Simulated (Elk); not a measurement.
## CaSe in Elk: the effect of functional

CaSe:

```xyz
2
Lattice="0.0000 2.9560 2.9560 2.9560 0.0000 2.9560 2.9560 2.9560 0.0000" Properties=species:S:1:pos:R:3 pbc="T T T"
Se    2.9560    2.9560    2.9560
Ca    0.0000    0.0000    0.0000
```

Alike in all runs:

- Program: Elk 11.2.3 (patched build)
- Task: band structure
- Potentials or basis: APW+lo
- rgkmax: 8
- k mesh: 8 × 8 × 8
- Occupations: fermi-dirac, width 0.05 eV
- Spin: no spin polarisation

| functional | gap on the mesh (eV) |
| --- | --- |
| LDA | 1.88 |
| PBEsol | 1.93 |
| TB-mBJ | ? |

Problem. What does the run with functional TB-mBJ give?

Solution. gap on the mesh 2.82 eV.

Caveats: this is a model potential without an energy functional, so only levels have meaning (some runs).

Timing: 3 timed runs behind this (inputs of 2 atoms) took 13 to 54 s of wall time each, on 2 threads of AMD EPYC 7R43 (Zen 3). The hosts were shared with other jobs, which can slow a run.
